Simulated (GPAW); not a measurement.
Runs of GPAW 26.7.0 on AlNi3. Symmetry: Fm-3m, No. 225, cubic system. The conventional cell has a = 5.604 Å, b = 5.604 Å, c = 5.604 Å, α = 90.00°, β = 90.00°, γ = 90.00°. Around Ni (site symmetry -43m) lie 4 Al at 2.43 Å and 4 Ni at 2.43 Å. Ni (site symmetry m-3m) has 8 Ni at 2.43 Å as nearest neighbours. Around Al (site symmetry m-3m) lie 8 Ni at 2.43 Å. The cell comes from a database or a generator and needn't be the stable form of this composition.

| task | level | U | cell | k mesh | band path | band points | optimizer | fmax | max steps | gap on the mesh (eV) | pressure (GPa) | moment (μB) | relaxed volume (Å³/atom) |
| --- | --- | --- | --- | --- | --- | --- | --- | --- | --- | --- | --- | --- | --- |
| band structure | PBEsol | - | as given | 7 × 7 × 7 | GXWKGLUWLK,UX | 100 | - | - | - | - | 1.4 | 0.00 | - |
| single point | PBEsol | - | as given | 8 × 8 × 8 | - | - | - | - | - | none | 1.4 | 0.00 | - |
| relaxation of cell and atoms | PBEsol+D3 | - | relaxed | 6 × 6 × 6 | - | - | BFGS | 0.02 eV/Å | 60 | none | 0.1 | 0.00 | 10.76 |
| relaxation of cell and atoms | PBEsol | - | relaxed | 6 × 6 × 6 | - | - | BFGS | 0.02 eV/Å | 60 | none | 0.0 | 0.00 | 11.07 |
| band structure | PBEsol | - | as given | 7 × 7 × 7 | GXWKGLUWLK,UX | 60 | - | - | - | - | 1.4 | 0.00 | - |
| band structure | PBEsol+U | Ni d U = 1 eV | as given | 7 × 7 × 7 | GXWKGLUWLK,UX | 60 | - | - | - | - | 0.1 | 0.00 | - |
| relaxation of cell and atoms | PBEsol+D3(BJ)+ATM | - | relaxed | 6 × 6 × 6 | - | - | BFGS | 0.02 eV/Å | 60 | none | 0.1 | 0.00 | 10.82 |
| band structure | PBEsol+U | Ni d U = 4 eV | as given | 7 × 7 × 7 | GXWKGLUWLK,UX | 60 | - | - | - | - | (c) | 0.34 | - |
| relaxation of cell and atoms | PBEsol+D3(BJ) | - | relaxed | 6 × 6 × 6 | - | - | BFGS | 0.02 eV/Å | 60 | none | 0.1 | 0.00 | 10.74 |
| band structure | PBEsol+U | Ni d U = 2 eV | as given | 7 × 7 × 7 | GXWKGLUWLK,UX | 60 | - | - | - | - | (b) | 0.00 | - |
| relaxation of cell and atoms | PBEsol+D4 | - | relaxed | 6 × 6 × 6 | - | - | BFGS | 0.02 eV/Å | 60 | none | 0.0 | 0.00 | (a) |

Alike in all rows: potentials or basis PAW data sets generated in the run's folder for this functional, pw; spin collinear, ferromagnetic start; cutoff (eV) 600; smearing fermi-dirac 0.05 eV.

Problem. Estimate the missing entries.

Solution. (a) 10.89; (b) -1.2; (c) -2.6.

Caveats: the stock nickel data set gives pressures a few GPa off other programs; each step starts from the last one's moments, so a moment once lost doesn't come back (some runs); the real-space grid changes only in steps as the cell moves (some runs); pairwise dispersion overbinds metals, which lowers pressure and volume (some runs); the U is typed as a test and isn't derived for this compound (some runs).

A k mesh can miss the band edges.

A gap of «none» marks a metal or a gap under the smearing width.

Not every run made on this cell is shown here.

Cost: 11 timed runs behind this (inputs of 4 atoms) needed 62 s to 8 min of wall time each (median 3.5 min), on one thread of various AMD EPYC and Arm Neoverse processors. Of these: PBEsol single point, 62 s; PBEsol cell relaxation, 3.3 min; PBEsol+D3 cell relaxation, 3.4 min; PBEsol band structure (2 runs), 2.2 to 6.5 min each; PBEsol+D4 cell relaxation, 5.9 min; PBEsol+U band structure (3 runs), 7.1 to 8 min each. This isn't a like-for-like benchmark. The hosts were shared with other jobs.
